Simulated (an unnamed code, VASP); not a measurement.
One calculation of AgO, two programs

Contents of INCAR:

```
SYSTEM = AgO
PREC     = Accurate       ! precision mode
ENCUT    = 520            ! plane-wave cutoff, eV
EDIFF    = 1E-7           ! SCF threshold, eV
ISMEAR   = -1             ! smearing method
SIGMA    = 0.05           ! smearing width, eV
LREAL    = .FALSE.        ! projectors in reciprocal space
LASPH    = .TRUE.         ! aspherical terms in the spheres
NELM     = 60             ! most SCF steps
ALGO     = Normal         ! electronic algorithm
ISIF     = 2              ! what is computed and relaxed
LWAVE    = .FALSE.        ! write WAVECAR
LCHARG   = .FALSE.        ! write CHGCAR
GGA      = PE             ! functional
NBANDS   = 16             ! bands
```

File KPOINTS:

```
regular mesh
0
G
  10 10 10
  0 0 0
```

POSCAR

```
AgO
1.0
    0.0000000000      2.4239474846      2.4239474846
    2.4239474846      0.0000000000      2.4239474846
    2.4239474846      2.4239474846      0.0000000000
Ag O
1 1
Direct
    0.0000000000      0.0000000000      0.0000000000
    0.7500000000      0.7500000000      0.7500000000
```

The input input.yaml:

```yaml
crystal:
  lattice:
    - [0.0, 2.4239474846, 2.4239474846]
    - [2.4239474846, 0.0, 2.4239474846]
    - [2.4239474846, 2.4239474846, 0.0]
  atoms:
    - { symbol: Ag, position: [0.0, 0.0, 0.0] }
    - { symbol: O, position: [0.75, 0.75, 0.75] }
hamiltonian:
  xc: pbe
  pseudopotentials: { kind: paw }
kpoints:
  mp_grid: { grid: [10, 10, 10] }
scf:
  occupations: { method: fermi_dirac, width: 0.05 }
output:
  forces: true
  stress: true
  eigenvalues: true
```

Change from the starting cell: volume scaled by 1.02.

Alike in both runs: task single point; functional PBE; k mesh 10 × 10 × 10; occupations fermi-dirac, width 0.05 eV; no spin polarisation.

```csv
,VASP,unnamed code
version,VASP 6.6.1,unnamed code
potentials or method,"VASP PAW PBE potentials, release 64 (Ag, O)",unnamed-code PAW
plane-wave cutoff (eV),520,420
valence electrons in the cell,17,25
```

|  | VASP | unnamed code | unnamed code less VASP |
| --- | --- | --- | --- |
| gap on the k mesh at the Fermi level (eV) | none | none | - |
| pressure (GPa) | 14.6 | 14.7 | +0.11 |

A gap of «none» marks a metal or a gap that the smearing closes. The two sets of potentials don't hold the same shells in valence.

Caveats: an odd number of electrons without spin polarisation forces a metal; a magnetic or distorted state may lie lower; the pressure holds a Pulay correction of +0.5 GPa for the finite cutoff (unnamed code).

Run times:

- unnamed code: 2.9 s of wall time on 1 thread of an Intel Xeon at 2.3 GHz, started by `dft run input.yaml --threads 1 --pin off --max-ram 3584MiB --backend cpu --events-out ev --progress --plain --runs-dir out`.

Each run was timed once on a host shared with other jobs, which can slow it. A run may also have computed things that aren't shown. The unnamed code was a development build.
